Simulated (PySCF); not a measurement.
# AlAs (P6_3mc) in PySCF: density of states with PBEsol

Aim: the density of states of AlAs with PBEsol.

All numbers are computed with PySCF 2.14.0; they aren't measurements. Logs are shortened: lines on timing, memory, paths and dates and some standing lists are left out, and cuts for length are marked.

## Step 1: The crystal as given

Symmetry: P6_3mc, No. 186, hexagonal system. The conventional cell has a = 4.002 Å, b = 4.002 Å, c = 6.578 Å, α = 90.00°, β = 90.00°, γ = 120.00°. As (site symmetry 3m) has 4 Al at 2.45 to 2.46 Å as nearest neighbours. Around Al (site symmetry 3m) lie 4 As at 2.45 to 2.46 Å.

Measurements of this composition are mostly on another form, of space group No. 216.

## Step 2: Density of states, PBEsol

run.py reads:

```python
import json
import numpy as np
from pyscf.pbc import gto, scf, dft, df

cell = gto.Cell()
cell.a = '''
  4.0023940520    0.0000000000    0.0000000000
 -2.0011970260    3.4661749250    0.0000000000
  0.0000000000    0.0000000000    6.5778050000'''
cell.atom = '''
As   2.0011970262    1.1553916416    5.7576645392
As  -0.0000000002    2.3107832834    2.4687620392
Al   2.0011970262    1.1553916416    3.2933951408
Al  -0.0000000002    2.3107832834    0.0044926408'''
cell.unit = 'A'
cell.basis = {'Al': 'DZVP-MOLOPT-SR-GTH-q3', 'As': 'DZVP-MOLOPT-SR-GTH-q5'}
cell.pseudo = {'Al': 'GTH-PBE-q3', 'As': 'GTH-PBE-q5'}
cell.ke_cutoff = 50  # hartree
cell.exp_to_discard = 0.02
cell.precision = 1e-08
cell.space_group_symmetry = True
cell.symmorphic = False
cell.max_memory = 2940  # MB
cell.verbose = 4
cell.build()

res = {}
kpts = cell.make_kpts([8, 8, 4], space_group_symmetry=True, time_reversal_symmetry=True)
cell.space_group_symmetry = False  # the mesh holds the operations; no search on the supercells of the integral code
mf = dft.KRKS(cell, kpts, xc='pbesol')
mf = mf.multigrid_numint()
mf = mf.smearing(sigma=0.00183747, method='fermi')  # hartree
mf.conv_tol = 1e-07
mf.max_cycle = 60

mf.kernel()
res.update(converged=bool(mf.converged), e_tot=mf.e_tot, nelec=cell.nelectron, nao=cell.nao, mesh=list(map(int, cell.mesh)), a=cell.lattice_vectors().tolist(), coords=cell.atom_coords().tolist(),
           mo_energy=[np.real(x).tolist() for x in mf.mo_energy], mo_occ=[np.real(x).tolist() for x in mf.mo_occ])
res.update(e_free=mf.e_free, e_zero=mf.e_zero)
res.update(kpts=kpts.kpts_scaled_ibz.tolist(), weights=kpts.weights_ibz.tolist())
res['parts'] = {k: float(np.real(v)) for k, v in mf.scf_summary.items() if np.isscalar(v)}
json.dump(res, open('results.json', 'w'))
if not mf.converged:
    raise SystemExit('SCF not converged')

print('levels (eV)')
for i, kp in enumerate(res['kpts'][:40]):
    print('k %7.4f %7.4f %7.4f  ' % tuple(kp), ' '.join('%.3f' % (x * 27.211386) for x in res['mo_energy'][i][:13]))

mf = mf.to_khf()  # unfold to the whole mesh
kpts = mf.kpts
# Mulliken populations
dm, s = np.asarray(mf.make_rdm1()), np.asarray(mf.get_ovlp())
sites = cell.aoslice_by_atom()[:, 2:]
tot = np.einsum('kij,kji->i', dm, s).real / len(kpts)
res['mulliken'] = [cell.atom_charge(i) - tot[a0:a1].sum() for i, (a0, a1) in enumerate(sites)]
print('Mulliken charges', np.round(res['mulliken'], 5))

# density of states, Gaussians of 0.15 eV
e = np.asarray(mf.mo_energy).real.reshape(1, -1) * 27.211386
ef = mf.get_fermi()
ef = np.max(ef) * 27.211386
x = np.arange(-15, 10.01, 0.1) + round(ef, 1)
dos = np.exp(-((x[:, None, None] - e) / 0.15) ** 2 / 2).sum(-1).T / (0.15 * np.sqrt(2 * np.pi) * len(kpts)) * 2
res.update(dos_e=x.tolist(), dos=dos.tolist())
for a, b in zip(x[::5], dos.T[::5]):
    print('%8.2f' % a, ' '.join('%9.4f' % y for y in b))

# density on a uniform mesh
grids = dft.gen_grid.UniformGrids(cell)
grids.mesh = [23, 23, 35]
grids.build()
ni = dft.numint.KNumInt()
rho = [ni.get_rho(cell, x, grids, kpts) for x in [dm]]
np.save('rho.npy', np.reshape(rho, (-1, *grids.mesh)))
res['done'] = True
json.dump(res, open('results.json', 'w'))
```

Potentials or basis: DZVP-MOLOPT-SR/GTH-PBE (potentials made for PBE).

Launch:

```bash
OMP_NUM_THREADS=2 python -u run.py > log
```

Log:

```text
Discarded 0 diffused primitive functions, 0 contracted functions

PySCF version 2.14.0

[INPUT] verbose = 4
[INPUT] num. atoms = 4
[INPUT] num. electrons = 16
[INPUT] charge = 0
[INPUT] spin (= nelec alpha-beta = 2S) = 0
[INPUT] symmetry False subgroup None
[INPUT] Mole.unit = A
[INPUT] Symbol           X                Y                Z      unit          X                Y                Z       unit  Magmom
[INPUT]  1 As     2.001197026200   1.155391641600   5.757664539200 AA    3.781714300812   2.183373769236  10.880409096208 Bohr   0.0
[INPUT]  2 As    -0.000000000200   2.310783283400   2.468762039200 AA   -0.000000000378   4.366747538849   4.665284120811 Bohr   0.0
[INPUT]  3 Al     2.001197026200   1.155391641600   3.293395140800 AA    3.781714300812   2.183373769236   6.223614836085 Bohr   0.0
[INPUT]  4 Al    -0.000000000200   2.310783283400   0.004492640800 AA   -0.000000000378   4.366747538849   0.008489860688 Bohr   0.0

nuclear repulsion = -16.7659459377555
number of shells = 12
number of NR pGTOs = 144
number of NR cGTOs = 52
basis = {'Al': 'DZVP-MOLOPT-SR-GTH-q3', 'As': 'DZVP-MOLOPT-SR-GTH-q5'}
ecp = {}
lattice vectors  a1 [7.563428601, 0.000000000, 0.000000000]
                 a2 [-3.781714300, 6.550121308, 0.000000000]
                 a3 [0.000000000, 0.000000000, 12.430249951]
dimension = 3
low_dim_ft_type = None
Cell volume = 615.812
exp_to_discard = 0.02
rcut = 27.229878652853927 (nimgs = [5 5 3])
precision = 1e-08
pseudo = {'Al': 'GTH-PBE-q3', 'As': 'GTH-PBE-q5'}
ke_cutoff = 50
    = [27 27 42] mesh (30618 PWs)
[Cell] Point group symbol:  6mm
time reversal: True
k-points in IBZ                         weights
  0:  0.000000,  0.000000,  0.000000    1/256
  1:  0.000000,  0.000000,  0.500000    1/256
  2:  0.000000,  0.000000,  0.750000    2/256
  3:  0.500000,  0.500000,  0.000000    3/256
  4:  0.500000,  0.500000,  0.500000    3/256
  5:  0.500000,  0.500000,  0.750000    6/256
[... 22 lines left out ...]
 28:  0.875000,  0.875000,  0.500000    6/256
 29:  0.875000,  0.875000,  0.750000    12/256

******** <class 'pyscf.pbc.scf.smearing.SmearingKsymAdaptedKRKS'> ********
method = SmearingKsymAdaptedKRKS
initial guess = minao
damping factor = 0
level_shift factor = 0
DIIS = <class 'pyscf.scf.diis.CDIIS'>
diis_start_cycle = 1
diis_space = 8
diis_damp = 0
SCF conv_tol = 1e-07
SCF conv_tol_grad = None
SCF max_cycles = 60
direct_scf = True
direct_scf_tol = 1e-13

******** PBC SCF flags ********
N kpts (BZ) = 256
N kpts (IBZ) = 30
Exchange divergence treatment (exxdiv) = ewald
    madelung (= occupied orbital energy shift) = 0.0526965465969583
    Total energy shift due to Ewald probe charge = -1/2 * Nelec*madelung = -0.421572372776
DF object = <pyscf.pbc.df.fft.FFTDF object>
XC functionals = pbesol
small_rho_cutoff = 0
Uniform grid, mesh = [27 27 42]
Set gradient conv threshold to 0.000316228
nelec by numeric integration = 15.999999999999158
init E= -16.6581348536709
    sigma = 0.00183747  Optimized mu = 0.212215757299  entropy = 4.75637262534e-09
nelec by numeric integration = 15.999999999981517
    Total E(T) = -16.7896874276988  Free energy = -16.7896874277075  E0 = -16.7896874277031
cycle= 1 E= -16.7896874276988  delta_E= -0.132  |g|= 0.601  |ddm|= 17.9
    sigma = 0.00183747  Optimized mu = 0.217694717563  entropy = 5.29578436164e-07
nelec by numeric integration = 15.99999999995322
    Total E(T) = -16.7914825683622  Free energy = -16.7914825693353  E0 = -16.7914825688487
cycle= 2 E= -16.7914825683622  delta_E= -0.0018  |g|= 0.509  |ddm|= 3.33
    sigma = 0.00183747  Optimized mu = 0.213041302895  entropy = 4.77792058666e-08
nelec by numeric integration = 15.999999999969887
    Total E(T) = -16.7977685524432  Free energy = -16.797768552531  E0 = -16.7977685524871
cycle= 3 E= -16.7977685524432  delta_E= -0.00629  |g|= 0.0103  |ddm|= 1.54
    sigma = 0.00183747  Optimized mu = 0.21340337962  entropy = 5.13583753879e-08
nelec by numeric integration = 15.999999999969473
    Total E(T) = -16.7977721620939  Free energy = -16.7977721621883  E0 = -16.7977721621411
cycle= 4 E= -16.7977721620939  delta_E= -3.61e-06  |g|= 0.00117  |ddm|= 0.0491
    sigma = 0.00183747  Optimized mu = 0.213380725379  entropy = 5.12770060328e-08
nelec by numeric integration = 15.99999999996955
    Total E(T) = -16.7977721956446  Free energy = -16.7977721957388  E0 = -16.7977721956917
cycle= 5 E= -16.7977721956446  delta_E= -3.36e-08  |g|= 0.000481  |ddm|= 0.00425
    sigma = 0.00183747  Optimized mu = 0.213375143241  entropy = 5.12493101834e-08
nelec by numeric integration = 15.999999999969521
    Total E(T) = -16.7977722026232  Free energy = -16.7977722027174  E0 = -16.7977722026703
cycle= 6 E= -16.7977722026232  delta_E= -6.98e-09  |g|= 5.55e-06  |ddm|= 0.00116
    sigma = 0.00183747  Optimized mu = 0.213375067277  entropy = 5.12461354881e-08
nelec by numeric integration = 15.999999999969527
    Total E(T) = -16.7977722026236  Free energy = -16.7977722027178  E0 = -16.7977722026707
Extra cycle  E= -16.7977722026236  delta_E= -3.73e-13  |g|= 4.48e-06  |ddm|= 3.13e-05
converged SCF energy = -16.7977722026236
levels (eV)
k  0.0000  0.0000  0.0000   -6.988 -5.575 -0.740 4.005 4.005 4.857 4.980 4.980 6.703 6.943 8.944 8.944 9.410
k  0.0000  0.0000  0.5000   -6.415 -6.415 1.434 1.434 4.440 4.440 4.440 4.440 7.489 7.489 9.545 9.545 9.545
k  0.0000  0.0000  0.7500   -6.837 -5.867 -0.108 3.395 4.124 4.124 4.809 4.809 6.907 7.910 9.093 9.093 9.489
k  0.5000  0.5000  0.0000   -5.601 -5.021 -0.572 0.255 1.369 2.716 2.866 4.067 6.669 8.006 8.756 9.589 10.940
k  0.5000  0.5000  0.5000   -5.307 -5.307 -0.628 -0.628 3.210 3.210 3.273 3.273 6.881 6.881 8.042 8.042 11.896
k  0.5000  0.5000  0.7500   -5.516 -5.102 -0.711 -0.139 2.025 2.864 3.370 3.795 6.854 6.885 8.834 9.496 10.246
[... 22 lines left out ...]
k  0.8750  0.8750  0.5000   -6.059 -6.059 1.062 1.062 3.081 3.081 3.672 3.672 8.589 8.589 9.093 9.093 10.602
k  0.8750  0.8750  0.7500   -6.452 -5.563 0.051 2.066 2.250 3.282 4.128 4.170 8.006 8.399 9.391 9.684 9.820
Mulliken charges [-0.5299 -0.5299  0.5299  0.5299]
  -10.00    0.0000
   -9.50    0.0000
   -9.00    0.0000
   -8.50    0.0000
   -8.00    0.0000
   -7.50    0.0001
[... 43 lines left out ...]
   14.50    2.3404
   15.00    2.0700
```

Run time: 13 min. Hardware: 2 threads of Intel Xeon at 2.50GHz (Skylake/Cascade Lake), shared host; peak memory 2.7 GiB.

Results:

```
Free energy            : -457.0907 eV
Band gap on the k mesh : 1.69 eV, indirect (least direct gap 1.72 eV)
Mulliken charges       : As -0.53; Al +0.53 e
```

States per cell in windows of 1 eV (zero at the valence-band top; states under -8 eV left out):
| from (eV) | total |
| --- | --- |
| -8.0 | 0.00 |
| -7.0 | 0.00 |
| -6.0 | 1.87 |
| -5.0 | 1.35 |
| -4.0 | 1.69 |
| -3.0 | 2.30 |
| -2.0 | 3.48 |
| -1.0 | 1.27 |
| 0.0 | 0.03 |
| 1.0 | 0.29 |
| 2.0 | 2.04 |
| 3.0 | 2.47 |
| 4.0 | 2.99 |
| 5.0 | 2.52 |
| 6.0 | 2.11 |
| 7.0 | 2.39 |

Caveat: Mulliken charges move with the basis; the basis of atomic orbitals isn't converged, which shifts pressures, moduli and gaps. As with any semilocal functional, this PBEsol gap is likely too small.
